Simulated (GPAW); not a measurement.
The system is NbRu3.

```
Ru Nb
1.0
     3.88511    0.00000    0.00000
     0.00000    3.88511    0.00000
     0.00000    0.00000    3.88511
Ru Nb
3 1
Direct
  0.50000 0.00000 0.50000
  0.50000 0.50000 0.00000
  0.00000 0.50000 0.50000
  0.00000 0.00000 0.00000
```

The cell comes from a database or a generator and needn't be the stable form of this composition.

```yaml
Program: GPAW 26.7.0
Task: relaxation of cell and atoms
Functional: PBEsol
Dispersion: D4
Potentials_or_basis: PAW data sets generated in the run's folder for this functional
Cutoff: 600 eV
Basis: pw
k_mesh: 7 × 7 × 7
Occupations: fermi-dirac, width 0.05 eV
Spin: no spin polarisation
```

At the start: pressure -10.9 GPa; volume 14.66 Å³/atom.

Task: How do energy, volume and symmetry change on relaxing?

Result: Over 4 steps the energy falls by 19.2 meV/atom and the volume is 14.09 Å³/atom (-3.9 %); space group Pm-3m (No. 221, to 0.05 Å).

The path:
```
step  energy change (eV)  largest force (eV/Å)  pressure (GPa)  volume (Å³)
   1              0.0000                0.0000          -10.89        58.64
   2             -0.0362                0.0000           -8.14        58.02
   3             -0.0767                0.0000            0.45        56.29
   4             -0.0770                0.0000           -0.02        56.37
```

Final structure:
```cif
data_structure
_symmetry_space_group_name_H-M 'P 1'
_symmetry_Int_Tables_number 1
_cell_length_a 3.8343
_cell_length_b 3.8343
_cell_length_c 3.8343
_cell_angle_alpha 90.000
_cell_angle_beta 90.000
_cell_angle_gamma 90.000
_cell_volume 56.37
loop_
_atom_site_label
_atom_site_type_symbol
_atom_site_fract_x
_atom_site_fract_y
_atom_site_fract_z
_atom_site_occupancy
Ru1 Ru 0.50000 0.00000 0.50000 1
Ru2 Ru 0.50000 0.50000 0.00000 1
Ru3 Ru 0.00000 0.50000 0.50000 1
Nb1 Nb 0.00000 0.00000 0.00000 1
```

Caveat: the real-space grid changes only in steps as the cell moves; pairwise dispersion overbinds metals, which lowers pressure and volume.

The PBEsol+D4 cell relaxation behind this (4 atoms in its input) took 2.1 min of wall time on one thread of Intel Xeon Platinum 8488C (Sapphire Rapids). The host was shared with other jobs.
